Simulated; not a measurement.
# ThCo5: single run

input.yaml:

```yaml
crystal:
  lattice:
    - [2.482427, 4.299689, 0.0]
    - [-2.482427, 4.299689, 0.0]
    - [0.0, 0.0, 3.974168]
  atoms:
    - { symbol: Co, position: [0.5, 0.5, 0.5] }
    - { symbol: Co, position: [0.5, 0.0, 0.5] }
    - { symbol: Co, position: [0.0, 0.5, 0.5] }
    - { symbol: Co, position: [0.3333, 0.3334, 0.0] }
    - { symbol: Co, position: [0.6666, 0.6667, 0.0] }
    - { symbol: Th, position: [0.0, 0.0, 0.0] }
  symmetry: { tolerance: 0.0003 }
kpoints:
  mp_grid: { grid: [4, 4, 5], shift: [0, 0, 0] }
magnetization:
  spin_polarized: false
scf:
  occupations: { method: gaussian, width: 0.0355 }
  convergence: { dr2_threshold: 1.0e-08 }
hamiltonian:
  pseudopotentials: { kind: paw }
  xc: revpbe
basis:
  ecutwfc: 420
output:
  forces: true
  stress: true
  eigenvalues: true
```

Run with:

```bash
dft run input.yaml --threads 1 --pin off --max-ram 2560MiB --backend cpu --events-out ev --progress --plain --runs-dir out
```

Origin of the cell: a database entry, scaled a little.

Output (shortened):

```
Warning: the atoms were moved onto the symmetric positions of the space group found under crystal.symmetry.tolerance 3.0e-4 (fractional; no operation is sought that the atoms, as they stand i […]
Warning: output.stress: scf.convergence.dr2_threshold = 1e-8 eV is looser than the 6e-10 eV advised for a printed stress (1e-10 eV for each atom of the cell: 6). What an SCF threshold leaves […]
Pseudopotentials: kind: paw
Pseudopotential: Co, paw, valence charge 17, recommended cutoff 420 eV (normal), Co.paw
Pseudopotential: Th, paw, valence charge 12, recommended cutoff 420 eV (normal), Th.paw
Functional definition: revPBE
  exchange = pbe_x(kappa = kappa, mu = beta*pi^2/3)
  correlation = pbe_c(beta = beta)
Crystal: 6 atoms, lattice volume = 84.838 Å³
Basis set: ecut = 420 eV, 1675 PW (Γ), exchange–correlation on 72×72×54 points (8 copies of the dense FFT grid, shifted against one another)
Bands: 59, of which v1, the nominal top of the filled ones, is band 49 counted from 1 (48 counted from 0)
Symmetry: 24 space group operations
[… 8 lines left out …]
Initial density: superposition of atomic densities (neutral atoms: chi_scale 0, normalization atom), corrected by the library's trained network
Functional: x = revpbe(κ = 1.245, μ = 0.219515), c = pbe(β = 0.066725)
SCF iter   1: F=—  HF=-38895.062073 eV  Δρ=8.33e-3  dr2=2.94e-2  defer=4
SCF iter   2: F=—  HF=-38895.060933 eV  Δρ=2.24e-3  dr2=2.36e-3  defer=34
SCF iter   3: F=—  HF=-38895.060965 eV  Δρ=1.09e-3  dr2=7.94e-4  defer=34
SCF iter   4: F=—  HF=-38895.060948 eV  Δρ=2.91e-4  dr2=7.59e-5  defer=34
SCF iter   5: F=—  HF=-38895.060978 eV  Δρ=1.35e-4  dr2=2.37e-5  defer=34
SCF iter   6: F=—  HF=-38895.060977 eV  Δρ=3.16e-5  dr2=5.55e-7  defer=34
SCF iter   7: F=—  HF=-38895.060975 eV  Δρ=1.67e-5  dr2=1.48e-7  defer=34
SCF iter   8: F=—  HF=-38895.060975 eV  Δρ=6.76e-6  dr2=2.12e-8  defer=34
SCF iter   9: F=—  HF=-38895.060975 eV  Δρ=4.19e-6  dr2=1.30e-8
SCF iter  10: F=-38895.060975 eV  HF=-38895.060975 eV  Δρ=2.00e-6  dr2=1.14e-9
SCF 1 converged in 10 iterations: F = -38895.060975 eV  dr2 = 1.14e-9
SCF converged after 10 iterations
Free energy (F): -38895.060975 eV
Harris-Foulkes:  -38895.060975 eV  (|F-HF|=9.46e-10)
Internal energy: -38895.045841 eV  (E = F + TS)
E sigma→0 (E₀):  -38895.053408 eV
Entropy (-TS):   -0.015134 eV (-2.522 meV/atom)
Fermi energy:    17.575006 eV
--- Per-component energies (eV) ---
  E_band       = -1249.278856
  E_kinetic    = 2504.732774
  E_local      = -17553.472512  (includes V_loc(G=0)·N_el)
  E_nonlocal   = 2425.807256
  E_hartree    = 7536.726665
  E_xc         = -1186.076826
  E_vxc        = -1204.679300  (∫ρ·V_xc dr)
  E_paw        = -19657.081926  (= ΣΔE_a)
  E_vpaw       = -2495.121310  (= ΣTr[D̂ρ^β])
  E_aug_tail   = 0.000433  (compensation charges beyond the density's cutoff)
  E_ewald      = -12965.490131
  E_core_change = -0.191573  (= ΣΔE_core)
  E_smearing   = -0.015134  (= −TS)
  Σ components = -38895.060975   (vs F -38895.060975, Δ=0.00e0)
--- Forces (eV/Å), atoms counted from 1 ---
  atom   1  Co     0.000000    -0.000000     0.000000
  atom   2  Co     0.000000     0.000000     0.000000
  atom   3  Co     0.000000    -0.000000     0.000000
  atom   4  Co     0.000000    -0.000000     0.000000
  atom   5  Co     0.000000     0.000000     0.000000
  atom   6  Th     0.000000    -0.000000     0.000000
  max |Σ_I F_I| component: 2.78e-17 eV/Å
--- Stress (GPa, compression-positive) ---
       -3.275919      -0.000000       0.000000
        0.000000      -3.275919       0.000000
        0.000000       0.000000      -1.823657
  P = ⅓ Tr σ = -2.7918 GPa (-27.918 kbar)
```

Caveats: forces of this functional can be a tenth off on datasets made under PBE; no spin polarisation, so a magnetic state may lie lower; no spin-orbit coupling, though heavy elements are present; the SCF threshold is looser than advised for a stress; the k mesh is coarse if the cell is a metal.

The run took 4.2 s on 1 thread of AMD EPYC 7R43 64-Core Processor (Zen 3), with other jobs on the host, peak memory 0.47 GiB, from the program's own first density.
